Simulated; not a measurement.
Cr:

```
Cr
1.0
    -1.48445    1.48445    1.48445
     1.48445   -1.48445    1.48445
     1.48445    1.48445   -1.48445
Cr
1
Direct
  0.00000 0.00000 0.00000
```

Base run:

- Program: an electronic-structure code
- Functional: PBEsol
- Potentials or basis: all-electron LAPW, scalar-relativistic
- Cutoff: 281 eV (chosen from the basis error)
- Basis error allowed: 0.001 eV/atom
- k mesh: 12 × 12 × 12
- Occupations: fermi-dirac, width 0.05 eV
- Spin: collinear spin, ferromagnetic start
- Starting moments: [3.0] μB
- Hubbard terms: Cr d U = 8 eV

Its results: band gap on the k mesh none (metal or under the smearing width); pressure 92.6 GPa; net moment 4.86 μB per cell; site moments Cr +4.46 μB.

Q: The run is repeated on the same cell with these changes: hubbard terms from Cr d U = 8 eV to Cr d U = 6 eV. What comes out?

A: Band gap on the k mesh none (metal or under the smearing width); pressure 86.0 GPa; net moment 4.75 μB per cell; site moments Cr +4.37 μB.

Caveats: the magnetic state may not be the lowest; the pressure on the cell as given is tens of GPa; U is the effective U less J, on atomic orbitals that reach past the spheres; the U is typed as a test and isn't derived for this compound.

Cost: of two timed runs behind this, the shorter took 6.8 s of wall time and the longer 13 s, on 2 threads of Arm Neoverse V2. Launch command: `dft run input.yaml --threads 2 --pin off --max-ram 6144MiB --backend cpu --events-out ev --progress --plain --runs-dir out`. The hosts were shared, so the times are rough. The program was a development build.
